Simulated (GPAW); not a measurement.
## ZrIr in GPAW: convergence with k mesh

ZrIr:

```xyz
2
Lattice="3.3180 0.0000 0.0000 0.0000 3.3180 0.0000 0.0000 0.0000 3.3180" Properties=species:S:1:pos:R:3 pbc="T T T"
Ir    0.0000    0.0000    0.0000
Zr    1.6590    1.6590    1.6590
```

- Program: GPAW 26.7.0
- Task: convergence study
- Functional: PBE
- Potentials or basis: GPAW PAW data sets (gpaw-data 1.2.1)
- Cutoff: 600 eV
- Basis: pw
- k mesh: 2 × 2 × 2
- Occupations: fermi-dirac, width 0.05 eV
- Spin: no spin polarisation

These are the settings of the first run; the series varies k mesh, with any setting tied to it.

Hardware: 1 thread of Arm Neoverse V2 (shared host).

```csv
k mesh,"energy less the tightest run, at zero smearing (meV/atom)",pressure (GPa),SCF cycles,CPU time (s),peak memory (GiB)
2 × 2 × 2,826.61,0.48,9,3.4,0.14
3 × 3 × 3,-81.25,-5.98,10,3.6,0.14
4 × 4 × 4,19.53,-1.23,10,5.7,0.15
5 × 5 × 5,19.62,-3.35,10,5.7,0.15
6 × 6 × 6,-12.81,-2.05,10,9.3,0.15
7 × 7 × 7,26.71,-2.45,10,9.3,0.15
9 × 9 × 9,9.34,-2.57,10,15,0.16
11 × 11 × 11,0.00,-2.46,10,22,0.18
```

Not settled before the last step: the energy (to 1 meV/atom), the pressure (to 0.1 GPa). Meshes of other sizes hit other points, so gaps and Fermi surfaces needn't settle smoothly. The tightest run that finished is the yardstick and may itself not be fully converged.

The run has no spin-orbit coupling, so splittings on Ir are missing.
